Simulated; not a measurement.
Li2O:

```xyz
3
Lattice="0.0000 2.3269 2.3269 2.3269 0.0000 2.3269 2.3269 2.3269 0.0000" Properties=species:S:1:pos:R:3 pbc="T T T"
O     0.0000    0.0000    0.0000
Li    1.1634    1.1634    1.1634
Li    3.4903    3.4903    3.4903
```

The cell comes from a database or a generator and needn't be the stable form of this composition.

Base run:

| Item | Value |
| --- | --- |
| Program | unnamed code |
| Functional | LDA |
| Potentials or basis | all-electron LAPW, scalar-relativistic |
| Cutoff | 253 eV (chosen from the basis error) |
| Basis error allowed | 0.002 eV/atom |
| k mesh | 10 × 10 × 10 |
| Occupations | fermi-dirac, width 0.05 eV |
| Spin | no spin polarisation |

Its results: band gap on the k mesh 4.77 eV, indirect (least direct gap 5.08 eV); pressure -7.9 GPa.

Task: After a change of settings the same cell gave: band gap on the k mesh 5.66 eV, indirect (least direct gap 5.80 eV); pressure -4.1 GPa. Which change was it?
A. functional from LDA to r2SCAN
B. functional from LDA to PBEsol
C. functional from LDA to PBE

Result: A.

r2SCAN gives the wider gap, since meta-GGAs in the generalised Kohn-Sham scheme recover part of the derivative discontinuity.

Wall time of the runs with 3 atoms in the input: LDA band structure, 2.9 s; PBEsol band structure, 2.9 s; PBE band structure, 2.9 s; r2SCAN band structure, 3.6 s. They ran on 2 threads of Arm Neoverse V1. The times give a sense of scale, and aren't a controlled comparison. The hosts were shared, and the program was a development build.
